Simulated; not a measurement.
Bands of CdTe

```
Cd Te
1.0
     0.00000    3.20500    3.20500
     3.20500    0.00000    3.20500
     3.20500    3.20500    0.00000
Cd Te
1 1
Direct
  0.00000 0.00000 0.00000
  0.75000 0.75000 0.75000
```

Atom numbers follow the list: Cd1, Te2.

The cell is COD entry 1010539, as deposited and not checked against the literature; nothing was relaxed. It differs from other determinations.

No spin–orbit coupling, which matters for the heavy atoms here.

Level of theory: DFT, PBE, all-electron LAPW, scalar-relativistic.

Sampling and basis: a Γ-centred 9×9×9 k mesh, Fermi–Dirac smearing of 0.08 eV, basis error target 1 meV/atom, no spin polarisation.

Points in fractions of the reciprocal vectors of this cell: Γ (0, 0, 0), X (-0.5, -0.5, 0), U (-0.375, -0.375, 0.25), K (-0.375, 0, 0.375), L (0, 0, 0.5), W (-0.5, -0.25, 0.25). The path joins them by straight lines in the order Γ–X–U–K–Γ–L–W–X; legs that retrace an earlier one aren't tabulated. Energies are in eV from the top of the valence band.

Q: Metal or insulator at this level of theory?

A: An insulator or semiconductor: gap 0.87 eV, direct at Γ.

Q: Tabulate bands 19 to 25, counted from the lowest band of the run, along the path.

A: 
```
k (1/Å)  point  band 19  band 20  band 21  band 22  band 23  band 24  band 25
   0.00      Γ    -8.11     0.00     0.00     0.00     0.87     4.60     4.60
   0.14           -8.11    -0.61    -0.14    -0.14     1.50     4.34     4.81
   0.28           -8.11    -1.47    -0.50    -0.50     2.36     3.85     5.36
   0.42           -8.10    -2.32    -0.94    -0.94     2.96     3.41     6.12
   0.56           -8.03    -3.10    -1.35    -1.35     2.86     3.30     7.00
   0.70           -7.85    -3.78    -1.69    -1.69     2.64     3.08     7.74
   0.84           -7.66    -4.27    -1.90    -1.90     2.54     2.81     8.58
   0.98      X    -7.58    -4.46    -1.98    -1.98     2.54     2.67     9.00
   1.03           -7.58    -4.46    -2.00    -1.97     2.57     2.71     8.88
   1.08           -7.57    -4.45    -2.09    -1.95     2.61     2.85     8.64
   1.13           -7.56    -4.44    -2.21    -1.91     2.65     3.09     8.36
   1.18           -7.55    -4.42    -2.35    -1.86     2.70     3.41     8.08
   1.23           -7.54    -4.40    -2.49    -1.80     2.75     3.78     7.82
   1.28           -7.53    -4.38    -2.61    -1.72     2.82     4.18     7.59
   1.33      U    -7.53    -4.36    -2.70    -1.64     2.88     4.57     7.42
   1.41           -7.53    -4.35    -2.71    -1.65     3.05     4.75     6.88
   1.50           -7.53    -4.33    -2.66    -1.76     3.43     4.86     6.15
   1.58           -7.54    -4.32    -2.60    -1.87     3.88     4.75     5.71
   1.67           -7.54    -4.32    -2.60    -1.87     3.88     4.75     5.71
   1.76           -7.53    -4.33    -2.66    -1.76     3.43     4.86     6.15
   1.84           -7.53    -4.35    -2.71    -1.65     3.05     4.75     6.88
   1.93      K    -7.53    -4.36    -2.70    -1.64     2.88     4.57     7.42
   2.08           -7.59    -4.26    -2.73    -1.33     3.10     5.25     6.74
   2.22           -7.75    -3.98    -2.43    -0.98     3.23     5.22     5.99
   2.37           -7.96    -3.45    -1.90    -0.63     3.08     5.18     5.37
   2.52           -8.09    -2.69    -1.26    -0.34     2.72     4.69     5.15
   2.67           -8.11    -1.76    -0.63    -0.14     2.19     4.44     4.85
   2.82           -8.11    -0.74    -0.17    -0.03     1.49     4.49     4.66
   2.97      Γ    -8.11     0.00     0.00     0.00     0.87     4.60     4.60
   3.09           -8.11    -0.58    -0.05    -0.05     1.33     4.56     4.68
   3.21           -8.11    -1.47    -0.19    -0.19     1.84     4.65     4.88
   3.33           -8.11    -2.38    -0.36    -0.36     2.04     5.09     5.09
   3.45           -8.11    -3.22    -0.54    -0.54     2.03     5.22     5.22
   3.57           -7.95    -3.93    -0.69    -0.69     1.95     5.24     5.24
   3.69           -7.80    -4.42    -0.79    -0.79     1.88     5.21     5.21
   3.82      L    -7.73    -4.61    -0.82    -0.82     1.86     5.20     5.20
   3.91           -7.72    -4.59    -1.03    -0.87     2.07     5.06     5.30
   4.01           -7.70    -4.53    -1.48    -1.00     2.55     4.80     5.59
   4.11           -7.65    -4.45    -1.96    -1.21     3.07     4.62     5.96
   4.21           -7.60    -4.36    -2.35    -1.49     3.53     4.57     5.99
   4.31           -7.55    -4.32    -2.56    -1.80     3.90     4.66     5.72
   4.41           -7.51    -4.33    -2.57    -2.11     4.20     4.74     5.56
   4.51      W    -7.49    -4.34    -2.45    -2.33     4.37     4.68     5.61
   4.58           -7.49    -4.34    -2.43    -2.32     4.23     4.39     5.94
   4.65           -7.51    -4.36    -2.37    -2.27     3.90     3.92     6.54
   4.72           -7.52    -4.39    -2.27    -2.20     3.47     3.53     7.21
   4.79           -7.54    -4.42    -2.17    -2.12     3.09     3.18     7.90
   4.86           -7.56    -4.44    -2.07    -2.05     2.79     2.91     8.39
   4.93           -7.58    -4.46    -2.00    -1.99     2.61     2.73     8.79
   5.00      X    -7.58    -4.46    -1.98    -1.98     2.54     2.67     9.00
```

Kohn–Sham gaps of semilocal functionals usually fall short of measured ones.

The run behind this (2 atoms in its input) took 28 s (wall time) on one thread of Arm Neoverse V2. The command was `dft run input.yaml --threads 1 --pin off --max-ram 2048MiB --backend cpu --events-out ev --progress --plain --runs-dir out`. The host was shared, and the program was a development build.
